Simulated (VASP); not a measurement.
Write an ASE script for VASP 6.6.1 that does the following.

- Task: equation of state
- Functional: revPBE
- Dispersion: D2
- Potentials or basis: VASP PAW PBE potentials, release 64 (Cs_sv, Br)
- Cutoff: 520 eV
- k mesh: 6 × 6 × 6
- Occupations: gaussian, width 0.05 eV
- Spin: no spin polarisation
- Monkhorst-Pack mesh: yes
- Further INCAR settings: ALGO = Fast; EDIFF = 1.00e-06

The structure of CsBr lies in POSCAR:

```
CsBr
1.0
   -0.0492010000      3.7033290000      3.6703330000
    3.6274830000      0.0164040000      3.6047280000
    3.6542050000      3.6644460000     -0.0103180000
Cs Br
1 1
Direct
    0.0000000000      0.0000000000      0.0000000000
    0.5000000000      0.5000000000      0.5000000000
```

The cell comes from a database or a generator and needn't be the stable form of this composition.

The cell isn't the ideal one: cell strained at random at fixed volume.

The input as run:

run.py

```python
from ase.calculators.vasp import Vasp
from ase.eos import EquationOfState
from ase.io import Trajectory
from ase.io import read
from ase.units import GPa

atoms = read('POSCAR')
calc = Vasp(
    directory='calc',
    xc='revpbe',
    pp='PBE',
    setups='recommended',
    prec='Accurate',
    encut=520,
    ediff=1e-06,
    ismear=0,
    sigma=0.05,
    lreal=False,
    lasph=True,
    nelm=60,
    algo='Fast',
    isif=2,
    lwave=False,
    lcharg=False,
    ivdw=1,
    kpts=[6, 6, 6],
    gamma=False,
)
atoms.calc = calc
cell = atoms.cell.copy()
volumes, energies = [], []
traj = Trajectory('eos.traj', 'w')
for x in [0.94, 0.96, 0.98, 1.0, 1.02, 1.04, 1.06]:
    atoms.set_cell(cell * x ** (1 / 3), scale_atoms=True)
    volumes.append(atoms.get_volume())
    energies.append(atoms.get_potential_energy())
    traj.write(atoms)
    print(f'{x:5.2f} {volumes[-1]:12.5f} {energies[-1]:14.6f}')

v0, e0, B = EquationOfState(volumes, energies, eos='murnaghan').fit()
print(f'V0 = {v0:.4f} A^3, E0 = {e0:.6f} eV, B = {B / GPa:.2f} GPa')
```

Potentials or basis: VASP PAW PBE potentials, release 64 (Cs_sv, Br).

Run with:

```console
$ python run.py
```

Results of the run:

```json
{
 "Equilibrium volume": "outside the volumes run"
}
```

Caveat: the PAW data sets were made with another functional, which shifts forces and pressure a little.

Wall time 10 min on 1 thread of AMD EPYC 9R45 96-Core Processor (Zen 5), on a shared host, peak memory 0.31 GiB.
